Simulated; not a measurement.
**Hf$_{3}$N$_{4}$: do energies and stresses tell the same story?**

These are results of DFT PBEsol, scalar-relativistic, plane waves, PAW, not measurements.

Plane waves to 420 eV, a k mesh through Γ of 6×6×6 on the computed 14-atom cell and Gaussian smearing (0.02 eV); no spin polarisation.

Relaxed cell: Fd-3m, a = 9.005 Å, b = 9.005 Å, c = 9.005 Å, α = 90.00°, β = 90.00°, γ = 90.00°, 14 atoms in the primitive cell. Whether it is the stable form of this composition wasn't checked.

Energies at zero smearing and pressures from the stress tensor, at volumes with shape and atoms relaxed:
```tsv
V (Å³/atom)	E − E(first) (meV/atom)	P (GPa)
11.473	0.00	37.48
11.865	-76.98	25.87
12.256	-127.71	15.91
12.647	-155.80	7.34
13.038	-164.54	-0.02
13.429	-156.54	-6.35
13.820	-134.19	-11.80
14.342	-85.53	-17.90
```

Question: Check P = −dE/dV between neighbouring volumes, and get the bulk modulus from the pressures alone.

Answer: With 1 eV/Å³ = 160.2 GPa:
```tsv
middle V (Å³/atom)	−ΔE/ΔV (GPa)	mean P (GPa)
11.669	31.534	31.678
12.060	20.779	20.890
12.451	11.504	11.623
12.842	3.581	3.660
13.233	-3.274	-3.187
13.625	-9.156	-9.077
14.081	-14.950	-14.851
```

The two differ by 0.14 GPa at most. The mean of two end pressures misses the average over a step by about ΔV² P″/12, up to 0.15 GPa here; with that taken off 0.02 GPa remains. Around V = 13.038 Å³/atom, the two neighbours give B = −V ΔP/ΔV = 13.038 × 13.69 / 0.782 = 228.2 GPa, against B0 = 227.4 GPa from the Birch–Murnaghan fit of the energies.

Spin–orbit coupling is left out, which can shift energies with elements as heavy as these.

Cost: 9 runs of about 5.4 core-minutes in all, on Oxide Virtual Turin-like Processor (Zen 5) (shared hosts).